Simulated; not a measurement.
BN: the effect of functional

Crystal: BN.

```
CELL_PARAMETERS angstrom
2.51942 0.00000 0.00000
-1.25971 2.18188 0.00000
0.00000 0.00000 4.16973
ATOMIC_POSITIONS crystal
N 0.33333 0.66667 0.12528
N 0.66667 0.33333 0.62528
B 0.33333 0.66667 0.49972
B 0.66667 0.33333 0.99972
```

Measurements of this composition are mostly on another form, of space group No. 194.

The cell isn't the ideal one: volume scaled by 0.96.

Alike in all runs:

```yaml
Program: an electronic-structure code
Task: single point
Potentials_or_basis: all-electron LAPW, scalar-relativistic
Basis_error_allowed: 0.002 eV/atom
k_mesh: 12 × 12 × 6
Occupations: fermi-dirac, width 0.05 eV
Spin: no spin polarisation
```

| functional | cutoff | gap on the mesh (eV) | pressure (GPa) | largest force (eV/Å) |
| --- | --- | --- | --- | --- |
| LDA | 423 eV (chosen from the basis error) | ? | ? | ? |
| PBEsol | 420 eV (chosen from the basis error) | 4.91 | 10.2 | 0.02 |
| r2SCAN | 420 eV (chosen from the basis error) | 5.68 | 11.8 | 0.01 |

**Question.** What does the run with functional LDA give?

**Answer.** gap on the mesh 4.91 eV; pressure 1.9 GPa; largest force 0.01 eV/Å.

A k mesh can miss the band edges.

Runs at the PBE level aren't shown here.

Wall-clock times with 4 atoms in the input: LDA single point, 13 s; PBEsol single point, 13 s; r2SCAN single point, 14 s. They ran on 2 threads of Arm Neoverse V1. The times give a sense of scale, and aren't a controlled comparison. The hosts were shared, and the program was a development build.
